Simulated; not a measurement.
Which element?

Cell vectors (Å):

```
 4.3288  0.0000  0.0000
-2.1644  3.7489  0.0000
 0.0000  0.0000  5.0915
```

```
atom       a       b        c
  Ba  0.0000  0.0000  -0.0023
  Al  0.6667  0.3333   0.5366
   X  0.3333  0.6667   0.4519
   H  0.6667  0.3333   0.8787
```

The calculation used PBEsol, all-electron LAPW, scalar-relativistic. k mesh 6×6×4, fixed occupations.

Harmonic phonons of a crystal by Kohn-Sham DFT at the given cell, standard atomic masses, acoustic sum rule imposed; negative wavenumbers are unstable modes.

| point | q a (r.l.u.) | q b (r.l.u.) | q c (r.l.u.) | branch | phonon wavenumber (cm⁻¹) |
| --- | --- | --- | --- | --- | --- |
| Gamma | 0 | 0 | 0 | 4 | 107.6 |
| Gamma | 0 | 0 | 0 | 5 | 117.1 |
| Gamma | 0 | 0 | 0 | 7 | 208.2 |
| Gamma | 0 | 0 | 0 | 8 | 323.9 |
| Gamma | 0 | 0 | 0 | 10 | 846.5 |
| Gamma | 0 | 0 | 0 | 12 | 1241 |

Question: All X atoms are one element. Which one was computed?

Answer: Ge; the crystal is BaAlGeH (P3m1).

Limits of these numbers: zone-boundary modes aren't tested; no LO-TO term at the zone centre.

The PBEsol phonon run behind this took 3.7 min of wall time on one thread of Intel Xeon 6975P-C (Granite Rapids), with a peak memory of 0.57 GiB. The host was shared, so the time is rough. The program was a development build.
